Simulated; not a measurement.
CaIrO3:

```
Ir Ca O
1.0
     1.57330   -4.93450    0.00000
     1.57330    4.93450    0.00000
     0.00000    0.00000    7.30190
Ir Ca O
2 2 6
Direct
  0.00000 0.00000 0.00000
  0.00000 0.00000 0.50000
  0.75020 0.24980 0.25000
  0.24980 0.75020 0.75000
  0.62760 0.37240 0.55050
  0.37240 0.62760 0.05050
  0.37240 0.62760 0.44950
  0.62760 0.37240 0.94950
  0.07560 0.92440 0.25000
  0.92440 0.07560 0.75000
```

Program: an electronic-structure code. Alike in all runs: task projected density of states; potentials or basis built-in PAW; no spin polarisation; cell as given; k mesh 9 × 9 × 4; smearing fermi-dirac 0.05 eV.

Problem. Order these runs on this cell by their pressure, lowest first.
A. level LDA; cutoff (eV) 420
B. level PBEsol; cutoff (eV) 420
C. level r2SCAN; cutoff (eV) 500

Solution. A (-10.0 GPa), B (-4.0 GPa), C (-1.6 GPa).

Caveats: the PAW data sets come from PBE, with cores solved anew for the run's functional, which leaves a small shift of forces and pressure.

Runs at the PBE level aren't shown here.

Time and hardware: 3 timed runs behind this (inputs of 10 atoms) took 32 to 56 s of wall time each, on 4 threads of Arm Neoverse V1. Launch command: `dft run input.yaml --threads 4 --pin off --max-ram 11264MiB --backend cpu --events-out ev --progress --plain --runs-dir out`. The hosts were shared, and the program was a development build.
